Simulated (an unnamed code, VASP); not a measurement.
# InSe in two plane-wave programs, part 2 of 2

Wanted: the spread between two codes on one cell, functional and k mesh. Of the first pair: The structure shown is the start of the unnamed-code relaxation below; VASP solves that cell, so the two are compared at the walk's first step.

VASP 6.6.1 and the unnamed code.

So far: The structure; the unnamed code: relaxation, HSE06.

## Step 3: VASP: single point, HSE06, start cell, pair 1

Level of this step: HSE06; plane waves and PAW (In_d, Se) (VASP).

The same cell, functional, mesh and smearing now go to VASP, with its own data sets.

Lines of VASP's logs that name or quote its potential files are left out.

The run reads the wave functions of an earlier VASP run, which isn't shown here.

Input file INCAR:

```
SYSTEM = InSe
PREC = Accurate
ENCUT = 400
EDIFF = 1E-06
NELM = 100
ISMEAR = 0
SIGMA = 0.02
LREAL = .FALSE.
ALGO = Normal
LHFCALC = .TRUE.
AEXX = 0.25
GGA = PE
HFSCREEN = 0.208
LASPH = .TRUE.
NBANDS = 25
PRECFOCK = Fast
LORBIT = 11
LWAVE = .FALSE.
LCHARG = .FALSE.
KPAR = 16
ISIF = 2
```

Input file POSCAR:

```
InSe
1.0
    2.0046430000      1.1573810000      8.4274110000
   -2.0046430000      1.1573810000      8.4274110000
    0.0000000000     -2.3147630000      8.4274110000
In Se
2 2
Direct
    0.0007530586      0.0007530586      0.0007530583
    0.1105868063      0.1105868063      0.1105867585
    0.6169053677      0.6169053677      0.6169051012
    0.8277550885      0.8277550885      0.8277547309
```

Input file KPOINTS:

```
Automatic mesh
0
Gamma
6 6 6
0 0 0
```

PAW data sets: In_d and Se (PBE family, release 64).

On the command line:

```sh
mpirun -np 16 vasp_std
```

Numbers of over 12 decimals in the logs are rounded to 6 here.

Log:

```text
[banner, memory and clock lines left out]
running   16 mpi-ranks, on    1 nodes
 distrk:  each k-point on    1 cores,   16 groups
 distr:  one band on    1 cores,    1 groups

 POSCAR found type information on POSCAR InSe
 POSCAR found :  2 types and       4 ions
|                                                                             |
|           W    W    AA    RRRRR   N    N  II  N    N   GGGG   !!!           |
|           W    W   A  A   R    R  NN   N  II  NN   N  G    G  !!!           |
|           W    W  A    A  R    R  N N  N  II  N N  N  G       !!!           |
|           W WW W  AAAAAA  RRRRR   N  N N  II  N  N N  G  GGG   !            |
|           WW  WW  A    A  R   R   N   NN  II  N   NN  G    G                |
|           W    W  A    A  R    R  N    N  II  N    N   GGGG   !!!           |
|                                                                             |
|     For optimal performance we recommend to set                             |
|       NCORE = 2 up to number-of-cores-per-socket                            |
|     NCORE specifies how many cores store one orbital (NPAR=cpu/NCORE).      |
|     This setting can greatly improve the performance of VASP for DFT.       |
|     The default, NCORE=1 might be grossly inefficient on modern             |
|     multi-core architectures or massively parallel machines. Do your        |
|     Unfortunately you need to use the default for GW and RPA                |
|     calculations (for HF NCORE is supported but not extensively tested      |
|     yet).                                                                   |
|                                                                             |

 LDA part: xc-table for (Slater+PW92), standard interpolation
 found WAVECAR, reading the header
 POSCAR, INCAR and KPOINTS ok, starting setup
 FFT: planning ... GRIDC
 FFT: planning ... GRID_SOFT
 FFT: planning ... GRID
 reading WAVECAR
 the WAVECAR file was read successfully
 initial charge from wavefunction
 entering main loop
       N       E                     dE             d eps       ncg     rms          rms(c)
DAV:   1    -0.171743456453E+02   -0.17174E+02   -0.98904E-01  2149   0.107E+01    0.469E+00
DAV:   2    -0.171889345111E+02   -0.14589E-01   -0.10603E-01  1716   0.200E+00    0.423E+00
DAV:   3    -0.171867651822E+02    0.21693E-02   -0.11335E-02  2261   0.885E-01    0.351E+00
DAV:   4    -0.171863628073E+02    0.40237E-03   -0.17483E-03  1858   0.317E-01    0.218E+00
DAV:   5    -0.171862272414E+02    0.13557E-03   -0.21174E-04  2217   0.149E-01    0.131E+00
DAV:   6    -0.171861576990E+02    0.69542E-04   -0.57931E-05  2340   0.710E-02    0.792E-01
DAV:   7    -0.171861394061E+02    0.18293E-04   -0.25877E-05  2067   0.298E-02    0.478E-01
DAV:   8    -0.171861350738E+02    0.43323E-05   -0.45070E-06  1619   0.127E-02    0.289E-01
DAV:   9    -0.171861341520E+02    0.92182E-06   -0.14043E-06  1111   0.895E-03
   1 F= -.17186134E+02 E0= -.17186134E+02  d E =-.199861E-19
```

From OUTCAR (step 3):

```text
ion  position               nearest neighbor table
   1  0.001  0.001  0.001-   3 2.64   3 2.64   3 2.64   2 2.78
   2  0.111  0.111  0.111-   4 2.64   4 2.64   4 2.64   1 2.78
   3  0.617  0.617  0.617-   1 2.64   1 2.64   1 2.64
   4  0.828  0.828  0.828-   2 2.64   2 2.64   2 2.64

  LATTYP: Found a trigonal (rhomboedric) cell.
 ALAT       =     8.7395297642
 COS(alpha) =     0.8947727970

 Subroutine GETGRP returns: Found  6 space group operations
 (whereof  6 operations were pure point group operations)

The static configuration has the point symmetry C_3v.

 Found     32 irreducible k-points:

   k-points           NKPTS =     32   k-points in BZ     NKDIM =    216   number of bands    NBANDS=     25

   dimension x,y,z NGX =    60 NGY =   60 NGZ =   60
   dimension x,y,z NGXF=   120 NGYF=  120 NGZF=  120

   ENCUT  =  400.0 eV  29.40 Ry    5.42 a.u.  14.25 14.25 14.25*2*pi/ulx,y,z

   NELECT =      38.0000    total number of electrons

 k-points in reciprocal lattice and weights: Automatic mesh
   0.00000000  0.00000000  0.00000000       0.005
   0.16666667 -0.00000000  0.00000000       0.028
   0.33333333 -0.00000000  0.00000000       0.028
   0.50000000 -0.00000000  0.00000000       0.014
   0.16666667  0.16666667  0.00000000       0.028
   0.33333333  0.16666667  0.00000000       0.056
   0.50000000  0.16666667  0.00000000       0.056
  -0.33333333  0.16666667  0.00000000       0.056
  -0.16666667  0.16666667  0.00000000       0.028
[...]
-0.33333333  0.50000000  0.33333333       0.028
   0.50000000  0.50000000  0.50000000       0.005

  exchange ACFDT corr.  =         0.00000000  see jH, gK, PRB 81, 115126

 average (electrostatic) potential at core
       1 -91.0805       2 -91.0805       3 -50.4226       4 -50.4241

 E-fermi :   3.7340

 k-point     1 :       0.0000    0.0000    0.0000
  band No.  band energies     occupation
    ...
     15       2.0594      2.00000
     16       2.2063      2.00000
     17       2.2063      2.00000
     18       2.2942      2.00000
     19       2.2942      2.00000
     20       6.0566      0.00000
     21       6.5006      0.00000
     22       8.8242      0.00000
     23       8.8242      0.00000
     24       9.7827      0.00000
    ...

 k-point     2 :       0.1667   -0.0000    0.0000
  band No.  band energies     occupation
    ...
     15       0.7259      2.00000
     16       1.6223      2.00000
     17       1.8634      2.00000
     18       1.9942      2.00000
     19       2.5038      2.00000
     20       6.5686      0.00000
     21       7.1077      0.00000
     22       8.1618      0.00000
     23       9.0493      0.00000
     24       9.0643      0.00000
    ...

 k-point     3 :       0.3333   -0.0000    0.0000
  band No.  band energies     occupation
    ...
     15      -0.5239      2.00000
     16       1.3221      2.00000
     17       1.3314      2.00000
     18       1.4418      2.00000
     19       2.3375      2.00000
     20       5.7780      0.00000
     21       6.4796      0.00000
     22       8.1994      0.00000
     23       8.6714      0.00000
     24       9.2211      0.00000
    ...

  Total        0.4969440      0.4969441      0.5729117      0.0000000     -0.0000000      0.0000000
  in kB        6.7867063      6.7867082      7.8241886      0.0000000     -0.0000003      0.0000000
  external PRESSURE =       7.1325343 kB  Pullay stress =       0.0000000 kB

  energy-cutoff  :      400.00
  volume of cell :      117.32
      direct lattice vectors                 reciprocal lattice vectors
     2.004643000  1.157381000  8.427411000     0.249420969  0.144003244  0.039553474
    -2.004643000  1.157381000  8.427411000    -0.249420969  0.144003244  0.039553474
     0.000000000 -2.314763000  8.427411000     0.000000000 -0.288006488  0.039553457

 POSITION                                       TOTAL-FORCE (eV/Angst)
 -----------------------------------------------------------------------------------
      0.00000     -0.00000      0.01904         0.000000      0.000000     -0.150019
      0.00000      0.00000      2.79588         0.000000     -0.000000      0.150685
      0.00000     -0.00000     15.59674         0.000000     -0.000000      0.147047
      0.00000      0.00000     20.92749         0.000000      0.000000     -0.147713
 -----------------------------------------------------------------------------------
    total drift:                                0.000022     -0.000463     -0.000131

  FREE ENERGIE OF THE ION-ELECTRON SYSTEM (eV)
  ---------------------------------------------------
  free  energy   TOTEN  =       -17.1861341520 eV

  energy  without entropy=      -17.1861341520  energy(sigma->0) =      -17.18613415

 total charge
# of ion       s       p       d       tot
------------------------------------------
    1        0.872   0.686   9.898  11.456
    2        0.872   0.687   9.898  11.457
    3        1.482   2.388   0.023   3.894
    4        1.482   2.389   0.023   3.894
--------------------------------------------------
tot          4.708   6.150  19.843  30.701

[... 3 further parts left out ...]
```

The run ends at a pressure of 0.71 GPa, with forces up to 0.15 eV/Å.

## Step 4: Comparison

Known differences besides the potentials themselves: exact exchange at q = 0 is treated differently, which shows on coarse meshes; VASP keeps PBE cores, the unnamed code makes them for the functional; the data sets hold 58 valence electrons in the unnamed code (on its PAW soft_1 files) and 38 in VASP; the cutoff is 420 eV in the unnamed code and 400 eV in VASP; VASP takes a coarser grid for exact exchange (PRECFOCK = Fast). Total energies have different zeros and are not compared.

Forces (eV/Å; atoms numbered as in POSCAR):

```
atom       unnamed x, y, z          VASP x, y, z
 In1  0.000, 0.000, -0.144  0.000, 0.000, -0.150
 In2   0.000, 0.000, 0.145   0.000, 0.000, 0.151
 Se3   0.000, 0.000, 0.144   0.000, 0.000, 0.147
 Se4  0.000, 0.000, -0.145  0.000, 0.000, -0.148
```

The forces differ by 2.5 meV/Å r.m.s., which is 2.9 % of the r.m.s. force of 0.086 eV/Å (both taken over all components).

## Step 5: unnamed code: relaxation, HSE06

This run makes the geometry at which the two programs are then compared. The cell compared in this pair holds 129.58 Å³, against 117.32 Å³ for the pair before.

The structure compared here is the end of the unnamed-code relaxation.

This is the run of step 2 again, met here at its other cell.

## Step 6: VASP: single point, HSE06, relaxed cell, pair 2

The same cell, functional, mesh and smearing now go to VASP, with its own data sets.

The run reads the wave functions of an earlier VASP run, which isn't shown here.

INCAR is that of step 3.

Input file POSCAR:

```
InSe
1.0
    2.0213563290      1.1670306207      9.1548360274
   -2.0213563290      1.1670306207      9.1548360274
    0.0000000000     -2.3340612413      9.1548360274
In Se
2 2
Direct
    0.0046985264      0.0046985264      0.0046985264
    0.1066307253      0.1066307253      0.1066307253
    0.6258240268      0.6258240268      0.6258240268
    0.8188467215      0.8188467215      0.8188467215
```

KPOINTS is that of step 3.

On the command line:

```sh
mpirun -np 16 vasp_std
```

Log:

```text
[banner, memory and clock lines left out]
running   16 mpi-ranks, on    1 nodes
[...]
[... a notice as in an earlier step ...]

 LDA part: xc-table for (Slater+PW92), standard interpolation
 found WAVECAR, reading the header
 POSCAR, INCAR and KPOINTS ok, starting setup
[...]
reading WAVECAR
 the WAVECAR file was read successfully
 initial charge from wavefunction
 entering main loop
       N       E                     dE             d eps       ncg     rms          rms(c)
DAV:   1    -0.172115066227E+02   -0.17212E+02   -0.97187E-01  2139   0.106E+01    0.463E+00
DAV:   2    -0.172266103435E+02   -0.15104E-01   -0.10701E-01  1731   0.200E+00    0.419E+00
DAV:   3    -0.172243232624E+02    0.22871E-02   -0.11286E-02  2208   0.873E-01    0.350E+00
DAV:   4    -0.172238391275E+02    0.48413E-03   -0.18284E-03  1899   0.319E-01    0.219E+00
DAV:   5    -0.172237043531E+02    0.13477E-03   -0.23962E-04  2219   0.144E-01    0.132E+00
DAV:   6    -0.172236345508E+02    0.69802E-04   -0.51951E-05  2343   0.698E-02    0.791E-01
DAV:   7    -0.172236155424E+02    0.19008E-04   -0.25526E-05  2168   0.309E-02    0.477E-01
DAV:   8    -0.172236110284E+02    0.45140E-05   -0.51726E-06  1591   0.130E-02    0.288E-01
DAV:   9    -0.172236104165E+02    0.61192E-06   -0.17455E-06  1315   0.917E-03
   1 F= -.17223610E+02 E0= -.17223610E+02  d E =-.156582E-15
```

OUTCAR, selected parts (step 6):

```text
  Total       -0.1118508     -0.1118508     -0.0498444     -0.0000000     -0.0000000      0.0000000
  in kB       -1.3830019     -1.3830019     -0.6163106     -0.0000000     -0.0000000      0.0000000
  external PRESSURE =      -1.1274381 kB  Pullay stress =       0.0000000 kB

 POSITION                                       TOTAL-FORCE (eV/Angst)
 -----------------------------------------------------------------------------------
      0.00000      0.00000      0.12904         0.000000     -0.000000     -0.003778
      0.00000      0.00000      2.92856         0.000000      0.000000      0.003717
      0.00000      0.00000     17.18795         0.000000      0.000000      0.002222
      0.00000      0.00000     22.48922         0.000000     -0.000000     -0.002162
 -----------------------------------------------------------------------------------
    total drift:                                0.000005     -0.000007     -0.000154

  FREE ENERGIE OF THE ION-ELECTRON SYSTEM (eV)
  ---------------------------------------------------
  free  energy   TOTEN  =       -17.2236104165 eV

  energy  without entropy=      -17.2236104165  energy(sigma->0) =      -17.22361042

[... 1 part as in an earlier step ...]

[... 2 further parts left out ...]
[key lines of the parts left out:]
E-fermi :   2.5146
```

The run ends at a pressure of -0.11 GPa, with forces up to 0.0038 eV/Å.

## Step 7: Differences

What differs besides the data sets and the points named for the pairs above, as far as they apply: the data sets hold 58 valence electrons in the unnamed code (on its PAW soft_1 files) and 38 in VASP; the unnamed code's pressure holds a Pulay correction, VASP's none. Total energies have different zeros and are not compared.

Compared:

```
              quantity  unnamed  VASP  difference
        pressure (GPa)    0.00  -0.11       +0.11
gap on the k mesh (eV)   1.553  1.546      +0.006
```

The largest component of a force difference here is 4 meV/Å. A gap on the mesh is an upper bound, since the band edges may lie between its points.

## Step 8: Results

* r.m.s. force difference (single point, HSE06, start cell, pair 1): 2.5 meV/Å
* difference in gap on the k mesh (single point, HSE06, relaxed cell, pair 2): 0.0064 eV

In words: The r.m.s. force difference is 2.5 meV/Å (single point, HSE06, start cell, pair 1), within the 12 meV/Å picked in this series as the mark of a large difference. The data sets hold unlike numbers of valence electrons (58 in the unnamed code and 38 in VASP), so part of the differences may come from the potentials. How closely two codes agree says nothing of how well the functional describes the real material.

[Lines on the potential files, build, host, timing and source positions are cut from VASP's logs without a mark.]

[Logs are printed without paths, hosts, clocks, repeated set-up lines and the standing remarks that a program may print on its own settings, such as how far it seeks lower states.]

[Hosts, paths, dates, database ids (printed as entryN), source tags and the programs' standing remarks are cut or masked in the printed files.]

[VASP runs that did not converge can be left out without a line of their own.]
